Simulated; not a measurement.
# Relaxation of Al$_{2}$Os

All numbers below come from DFT PBEsol, scalar-relativistic, plane waves, PAW. Run with 420 eV cutoff, 12×12×4 k-mesh, Gaussian smearing of 0.02 eV, no spin polarisation.

What was changed: equal strain along all axes, cell held, atoms relaxed: +3.0 %.

Spin–orbit coupling is left out, which can shift energies with elements as heavy as these.

Input:

```yaml
crystal:
  lattice:
    - [3.2501528739, 0.0, 0.0]
    - [0.0, 3.2501528739, 0.0]
    - [0.0, 0.0, 8.5458581962]
  atoms:
    - { symbol: Al, position: [0.0, 0.0, 0.3394133086] }
    - { symbol: Al, position: [0.5, 0.5, 0.1605866914] }
    - { symbol: Al, position: [0.5, 0.5, 0.8394133086] }
    - { symbol: Al, position: [0.0, 0.0, 0.6605866914] }
    - { symbol: Os, position: [0.0, 0.0, 0.0] }
    - { symbol: Os, position: [0.5, 0.5, 0.5] }
basis:
  ecutwfc: 420
kpoints:
  mp_grid: { grid: [12, 12, 4] }
hamiltonian:
  xc: pbesol
scf:
  occupations: { method: gaussian, width: 0.02 }
output:
  forces: true
  stress: true
  eigenvalues: true
relax:
  adjacent_minimum: "off"
  f_tol: 0.008
  max_steps: 40
```

F is the free energy.

Steps:

| step | F − F(1) (eV) | largest force component (eV/Å) |
| --- | --- | --- |
| 1 | 0.0000 | 0.139 |
| 2 | -0.0019 | 0.056 |
| 3 | -0.0023 | 0.000 |
| 4 | -0.0023 | 0.000 |

Relaxed structure:

```xyz
6
Lattice="3.2502 0.0000 0.0000 0.0000 3.2502 0.0000 0.0000 0.0000 8.5459" Properties=species:S:1:pos:R:3 pbc="T T T"
Al    0.0000    0.0000    2.9087
Al    1.6251    1.6251    1.3643
Al    1.6251    1.6251    7.1816
Al    0.0000    0.0000    5.6372
Os    0.0000    0.0000    0.0000
Os    1.6251    1.6251    4.2729
```

The structure is tetragonal, space group I4/mmm (No. 139). Conventional cell: a = 3.250 Å, b = 3.250 Å, c = 8.546 Å, α = 90.00°, β = 90.00°, γ = 90.00°. Al (site symmetry 4mm) has 5 Os at 2.67 to 2.91 Å and 5 Al at 2.73 to 2.77 Å as nearest neighbours. Os (site symmetry 4/mmm) has 10 Al at 2.67 to 2.91 Å as nearest neighbours.

The run converged. The run took about 30 core-seconds.